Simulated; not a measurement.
## Sr2CuO3 under changes of volume

One of the cells (14.415 Å³/atom); the others are scaled copies at fixed shape and fractional positions:

```xyz
6
Lattice="-1.7425 1.9560 6.3440 1.7425 -1.9560 6.3440 1.7425 1.9560 -6.3440" Properties=species:S:1:pos:R:3 pbc="T T T"
Sr    0.0000    1.9560    4.4713
Sr    1.7425    0.0000    1.8727
Cu    0.0000    1.9560    0.0000
O     0.0000    0.0000    0.0000
O     0.0000    1.9560    1.9540
O     1.7425    0.0000    4.3900
```

| Item | Value |
| --- | --- |
| Program | unnamed code |
| Functional | PBE |
| Potentials or basis | built-in PAW |
| Cutoff | 420 eV (not typed: the program's choice for these potentials) |
| k mesh | 10 × 10 × 10 |
| Occupations | fermi-dirac, width 0.05 eV |
| Spin | no spin polarisation |

```csv
volume (Å³/atom),energy over the lowest point (meV/atom),pressure (GPa),largest force (eV/Å)
13.550,41.38,11.3,0.426
13.838,?,?,?
14.127,11.35,5.6,0.246
14.415,3.59,3.1,0.167
14.703,0.00,0.9,0.143
14.992,0.18,-1.1,0.168
15.280,3.73,-2.8,0.191
```

**Question.** What does the run at 13.838 Å³/atom give?

**Answer.** Energy over the lowest point 23.76 meV/atom; pressure 8.3 GPa; largest force 0.332 eV/Å.

Worked out: A Birch-Murnaghan fit of order 3 (a polynomial in V^(-2/3)) to the other rows has its minimum at 14.83 Å³/atom with B0 = V·E''(V) = 102 GPa and B' = 4.4 at fixed shape and positions, which overstates the stiffness. It gives 23.80 meV/atom at 13.838 Å³/atom, against the run's 23.76, and -dE/dV = 8.3 GPa, against 8.3.

Energies are extrapolated to zero smearing.

Caveats: an odd number of electrons without spin polarisation forces a metal; a magnetic or distorted state may lie lower; the run has no spin polarisation.

Cost: 7 timed runs behind this (PBE single point; inputs of 6 atoms) took 11 to 13 s of wall time each (median 12 s), on 2 threads of Arm Neoverse V2. Launch command: `dft run input.yaml --threads 2 --pin off --max-ram 5120MiB --backend cpu --events-out ev --progress --plain --runs-dir out`. The hosts were shared, and the program was a development build.
